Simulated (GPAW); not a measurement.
The system is SnPt3.

```xyz
4
Lattice="4.0000 0.0000 0.0000 0.0000 4.0000 0.0000 0.0000 0.0000 4.0000" Properties=species:S:1:pos:R:3 pbc="T T T"
Pt    2.0000    2.0000    0.0000
Pt    2.0000    0.0000    2.0000
Pt    0.0000    2.0000    2.0000
Sn    0.0000    0.0000    0.0000
```

Base run:

| Property | Result |
| --- | --- |
| Program | GPAW 26.7.0 |
| Functional | PBEsol |
| Potentials or basis | PAW data sets generated in the run's folder for this functional |
| Cutoff | 600 eV |
| Basis | pw |
| k mesh | 7 × 7 × 7 |
| Occupations | fermi-dirac, width 0.05 eV |
| Spin | no spin polarisation |

Its results: pressure 0.7 GPa.

Problem. The run is repeated on the same cell with these changes: functional from PBEsol to LDA; potentials or basis from PAW data sets generated in the run's folder for this functional to the program's PAW data sets (release 1.2.1) made for this functional. What comes out?

Solution. Pressure -4.3 GPa.

Wall-clock times with 4 atoms in the input: LDA band structure, 2.9 min; PBEsol band structure, 3.3 min. They ran on one thread of Intel Xeon at 2.7 GHz. This isn't a like-for-like benchmark. The hosts were shared, so the times are rough.
